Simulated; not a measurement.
# TiS2: stress in a strained cell

Aim: deform TiS2 (equal xx and yy strain of -1 %) and compute stress, forces and field gradients with LAPW, PAW and all-electron datasets made for the crystal.

Method: DFT LDA, scalar-relativistic.

**1. The structure to begin with**

The structure is trigonal, space group P-3m1 (No. 164). Conventional cell: a = 3.412 Å, b = 3.412 Å, c = 5.695 Å, α = 90.00°, β = 90.00°, γ = 120.00°. Ti (site symmetry -3m) is surrounded by 6 S at 2.43 Å. S (site symmetry 3m) is surrounded by 3 Ti at 2.43 Å.

As a file:

```xyz
3
Lattice="3.4120 0.0000 0.0000 -1.7060 2.9549 0.0000 0.0000 0.0000 5.6950" Properties=species:S:1:pos:R:3 pbc="T T T"
Ti    0.0000    0.0000    0.0000
S     0.0000    1.9699    1.4238
S     1.7060    0.9850    4.2713
```

Atoms are numbered in the order of the input: Ti1, S2, S3.

**2. The deformed structure**

Space group P-3m1 before, P-3m1 after.

**3. Full-potential LAPW**

input.yaml

```yaml
crystal:
  lattice:
    - [3.3778805669, 0.0, 0.0]
    - [-1.6889402834, 2.9253303819, 0.0]
    - [0.0, 0.0, 5.695]
  atoms:
    - { symbol: Ti, position: [0.0, 0.0, 0.0] }
    - { symbol: S, position: [0.3333333333, 0.6666666667, 0.25] }
    - { symbol: S, position: [0.6666666667, 0.3333333333, 0.75] }
kpoints:
  mp_grid: { grid: [12, 12, 7] }
  band_path:
    path:
      - [0.0, 0.0, 0.0]
      - [0.5, 0.0, 0.0]
      - [0.3333333333, 0.3333333333, 0.0]
      - [0.0, 0.0, 0.0]
      - [0.0, 0.0, 0.5]
      - [0.5, 0.0, 0.5]
      - [0.3333333333, 0.3333333333, 0.5]
      - [0.0, 0.0, 0.5]
      - [0.5, 0.0, 0.5]
    npoints: 5
scf:
  occupations: { method: fermi_dirac, width: 0.05 }
hamiltonian:
  xc: lda
  pseudopotentials: { kind: all_electron, lapw: { basis_error: 0.001 } }
output:
  forces: true
  stress: true
  eigenvalues: true
```

Run with:

```
$ dft run input.yaml --threads 1 --pin off --max-ram 4096MiB --backend cpu --events-out ev --progress --plain --runs-dir out
```

The program printed, cut to the lines that bear on the results:

```text
LAPW: plane waves up to 8.166 Å⁻¹, error target 1.0e-3 eV per atom; small_component_spin mean_spin; S in spheres of 1.084 Å, 14 of its electrons in bands, Dirac shells []; Ti in spheres of 1.331 Å, 12 of its electrons in bands, Dirac shells []
[...]
Pseudopotentials: kind: all_electron
Pseudopotential: Ti, LAPW, valence charge 12, Koelling and Harmon's equation, gaussian nucleus
Pseudopotential: S, LAPW, valence charge 14, Koelling and Harmon's equation, gaussian nucleus
Functional definition: SPW92
[...]
Crystal: 3 atoms, lattice volume = 56.275 Å³
Basis set: ecut = 254.03510916327235 eV, 549 PW (Γ), exchange–correlation at level 2
Bands: 24, of which v1, the nominal top of the filled ones, is band 20 counted from 1 (19 counted from 0)
Symmetry: 12 space group operations
Space group: P-3m1 (ITA 164), of the structure as read, at distance tolerance 3.8e-5 Å
k-points: 112 of 1008
[...]
SCF iter   1: F=—  HF=-44849.403331 eV  |F-HF|=—  |Δ(HF+E_count)|=         —  Δρ=4.76e-2  dr2=1.61e0  ethr=4.01e-3  ⟨swp⟩=2.0  Hψ=19418  notcnv=0
[...]
the basis was enlarged: its passes take 162.5 KiB over the memory plan, 1 of 1 planned eigensolver slots
[...]
SCF iter   9: F=-44848.599174 eV  HF=-44848.599174 eV  |F-HF|=5.03e-9  |Δ(HF+E_count)|=   3.82e-8  Δρ=1.30e-6  dr2=2.01e-9  ethr=3.17e-10  ⟨swp⟩=2.0  Hψ=7656  notcnv=0
[...]
NSCF: frozen V_eff on 41 k-points
SCF converged after 9 iterations
Free energy (F): -44848.599174 eV
[...]
E sigma→0 (E₀):  -44848.597061 eV
Entropy (-TS):   -0.004225 eV (-1.408 meV/atom)
Fermi energy:    8.513220 eV
[...]
--- Forces (eV/Å), atoms counted from 1 ---
  atom   1  Ti     0.00000000    -0.00000000     0.00000000
  atom   2  S     -0.00000000    -0.00000000    -0.27497457
  atom   3  S      0.00000000     0.00000000     0.27497457
[...]
--- Stress (GPa, compression-positive) ---
       -4.632952       0.000000      -0.000000
        0.000000      -4.632952      -0.000000
       -0.000000      -0.000000      -4.067978
  P = ⅓ Tr σ = -4.4446 GPa (-44.446 kbar)
--- Band table (eV; the first three rows and the last of 112) ---
  k-point 0: bands = ["-195.5940", "-195.5940", "-141.2932", "-141.2932", "-141.2932", "-141.2932", "-141.2843", "-141.2843", "-48.3828", "-24.9385", "-24.8870", "-24.8870", "-5.2586", "-3.5189", "3.0616", "5.7965", "5.7965", "8.5231", "8.7151", "8.7151", "9.0254", "9.0254", "9.3778", "12.1045"]
[...]
```

Wall time 25 s (1 thread of Intel Xeon Platinum 8488C (Sapphire Rapids), shared host); peak memory 0.57 GiB.

In short: pressure -4.44 GPa; no gap; largest force 0.275 eV/Å.

**4. Frozen-core PAW**

input.yaml

```yaml
crystal:
  lattice:
    - [3.3778805669, 0.0, 0.0]
    - [-1.6889402834, 2.9253303819, 0.0]
    - [0.0, 0.0, 5.695]
  atoms:
    - { symbol: Ti, position: [0.0, 0.0, 0.0] }
    - { symbol: S, position: [0.3333333333, 0.6666666667, 0.25] }
    - { symbol: S, position: [0.6666666667, 0.3333333333, 0.75] }
kpoints:
  mp_grid: { grid: [12, 12, 7] }
scf:
  occupations: { method: fermi_dirac, width: 0.05 }
hamiltonian:
  xc: lda
  pseudopotentials: { kind: paw }
output:
  forces: true
  stress: true
  eigenvalues: true
  efg: { contact_densities: true }
```

Run with:

```
$ dft run input.yaml --threads 1 --pin off --max-ram 4096MiB --backend cpu --events-out ev --progress --plain --runs-dir out
```

The program printed, cut to the lines that bear on the results:

```text
[...]
Pseudopotentials: kind: paw
Pseudopotential: Ti, paw, valence charge 12, recommended cutoff 420 eV (normal)
Pseudopotential: S, paw, valence charge 6, recommended cutoff 420 eV (normal)
Functional definition: SPW92
[...]
Crystal: 3 atoms, lattice volume = 56.275 Å³
Basis set: ecut = 420 eV, 1123 PW (Γ)
Bands: 16, of which v1, the nominal top of the filled ones, is band 12 counted from 1 (11 counted from 0)
Symmetry: 12 space group operations
Space group: P-3m1 (ITA 164), of the structure as read, at distance tolerance 3.8e-5 Å
k-points: 112 of 1008
[...]
SCF iter   1: F=—  HF=-4193.454696 eV  |F-HF|=—  |Δ(HF+E_count)|=         —  Δρ=7.05e-3  dr2=4.16e-2  ethr=1.77e-3  ⟨swp⟩=5.0  Hψ=9694  notcnv=0
[...]
SCF iter   6: F=-4193.448739 eV  HF=-4193.448739 eV  |F-HF|=3.44e-8  |Δ(HF+E_count)|=   3.96e-7  Δρ=8.00e-6  dr2=7.46e-8  ethr=4.17e-10  ⟨swp⟩=3.6  Hψ=6954  notcnv=0
[...]
--- Stress (GPa, compression-positive) ---
       -4.662918      -0.000000       0.000000
        0.000000      -4.662918      -0.000000
        0.000000      -0.000000      -4.100899
  P = ⅓ Tr σ = -4.4756 GPa (-44.756 kbar)
--- PAW observables at the nuclei: V_zz in 10²¹ V/m², potentials from the cell's mean, atoms counted from 1 ---
  atom   1  Ti V_zz =    -2.366068   η = 0.0000   by run symmetry: allowed
            electrostatic potential = -2525.334309 V   contact ρ = 56420.452518 e/Å³
  atom   2  S  V_zz =    -1.132160   η = 0.0000   by run symmetry: allowed
            electrostatic potential = -1634.209086 V   contact ρ = 19606.640712 e/Å³
  atom   3  S  V_zz =    -1.132160   η = 0.0000   by run symmetry: allowed
            electrostatic potential = -1634.209086 V   contact ρ = 19606.640712 e/Å³
--- Band table (eV; the first three rows and the last of 112) ---
  k-point 0: bands = ["-49.1283", "-25.6792", "-25.6285", "-25.6285", "-5.9960", "-4.2553", "2.3273", "5.0612", "5.0612", "7.7883", "7.9799", "7.9799", "8.2891", "8.2891", "8.6420", "11.3682"]
[...]
```

Wall time 4.1 s (1 thread of Intel Xeon Platinum 8488C (Sapphire Rapids), shared host); peak memory 0.46 GiB.

Read from it: pressure -4.48 GPa; no gap; largest force 0.278 eV/Å; Vzz Ti1 -2.37 (η = 0.00), S2 -1.13 (η = 0.00) (10²¹ V/m²).

**5. All-electron PAW on datasets made for the crystal**

input.yaml: that of step 4 with these lines changed.

```diff
@@ -15,3 +15,3 @@
   xc: lda
-  pseudopotentials: { kind: paw }
+  pseudopotentials: { kind: all_electron, datasets: crystal }
 output:
```

Run with:

```
$ dft run input.yaml --threads 1 --pin off --max-ram 4096MiB --backend cpu --events-out ev --progress --plain --runs-dir out
```

The program printed, cut to the lines that bear on the results:

```text
[...]
Pseudopotentials: kind: all_electron
Pseudopotential: Ti, paw, valence charge 12, recommended cutoff 320 eV (normal), Koelling and Harmon's equation, gaussian nucleus
Pseudopotential: S, paw, valence charge 6, recommended cutoff 320 eV (normal), Koelling and Harmon's equation, gaussian nucleus
Functional definition: SPW92
[...]
Crystal: 3 atoms, lattice volume = 56.275 Å³
Basis set: ecut = 320 eV, 713 PW (Γ)
Bands: 12, of which v1, the nominal top of the filled ones, is band 8 counted from 1 (7 counted from 0)
Symmetry: 12 space group operations
Space group: P-3m1 (ITA 164), of the structure as read, at distance tolerance 3.8e-5 Å
k-points: 112 of 1008
[...]
SCF iter   1: F=—  HF=-44849.486809 eV  |F-HF|=—  |Δ(HF+E_count)|=         —  Δρ=7.09e-2  dr2=3.43e0  ethr=1.96e-2  ⟨swp⟩=2.0  Hψ=7597  notcnv=0
[...]
--- Stress (GPa, compression-positive) ---
       -4.635298       0.000000       0.000000
        0.000000      -4.635298      -0.000000
       -0.000000      -0.000000      -4.069586
  P = ⅓ Tr σ = -4.4467 GPa (-44.467 kbar)
  It holds what live shells' own plane waves past their cutoff add
--- PAW observables at the nuclei: V_zz in 10²¹ V/m², potentials from the cell's mean, atoms counted from 1 ---
  atom   1  Ti V_zz =    -2.352835   η = 0.0000   by run symmetry: allowed
            electrostatic potential = -2522.230429 V   contact ρ = 56467.021866 e/Å³
  atom   2  S  V_zz =    -1.135973   η = 0.0000   by run symmetry: allowed
            electrostatic potential = -1630.931005 V   contact ρ = 19624.415236 e/Å³
  atom   3  S  V_zz =    -1.135973   η = 0.0000   by run symmetry: allowed
            electrostatic potential = -1630.931005 V   contact ρ = 19624.415236 e/Å³
--- Band table (eV; the first three rows and the last of 112) ---
  k-point 0: bands = ["-5.2585", "-3.5188", "3.0616", "5.7965", "5.7965", "8.5231", "8.7151", "8.7151", "9.0253", "9.0253", "9.3778"]
[...]
```

Wall time 16 s (1 thread of Intel Xeon Platinum 8488C (Sapphire Rapids), shared host); peak memory 0.8 GiB.

This run gives: pressure -4.45 GPa; no gap; largest force 0.275 eV/Å; Vzz Ti1 -2.35 (η = 0.00), S2 -1.14 (η = 0.00) (10²¹ V/m²).

**6. Side by side**

Stress (GPa, compression positive):

```
          method     xx     yy     zz    yz    xz    xy
            LAPW  -4.63  -4.63  -4.07  0.00  0.00  0.00
             PAW  -4.66  -4.66  -4.10  0.00  0.00  0.00
crystal datasets  -4.64  -4.64  -4.07  0.00  0.00  0.00
```

Forces (eV/Å):

```
atom  LAPW x  LAPW y  LAPW z  PAW x  PAW y   PAW z  crystal datasets x  crystal datasets y  crystal datasets z
 Ti1   0.000   0.000   0.000  0.000  0.000   0.000               0.000               0.000               0.000
  S2   0.000   0.000  -0.275  0.000  0.000  -0.278               0.000               0.000              -0.275
  S3   0.000   0.000   0.275  0.000  0.000   0.278               0.000               0.000               0.275
```

```
          method  pressure (GPa)  largest force (eV/Å)  Vzz Ti1 (10²¹ V/m²)  Vzz S2 (10²¹ V/m²)  SCF cycles, all passes
            LAPW           -4.44                 0.275                    –                   –                       9
             PAW           -4.48                 0.278                -2.37               -1.13                       6
crystal datasets           -4.45                 0.275                -2.35               -1.14                      13
```

**7. Outcome**

| quantity | value |
| --- | --- |
| pressure | LAPW -4.44, PAW -4.48, crystal datasets -4.45 GPa |
| largest shear or deviatoric stress (LAPW) | 0.38 GPa |

In words: The largest part of the stress beyond the pressure is 0.38 GPa in size, in the zz component; the atoms are carried along and not relaxed. No run of the undeformed cell stands beside it, so the pressure holds what the given cell had before the change. PAW: stress within 0.03 GPa of LAPW, forces within 3 meV/Å. Crystal datasets: stress within 0.01 GPa of LAPW, forces within 1 meV/Å.
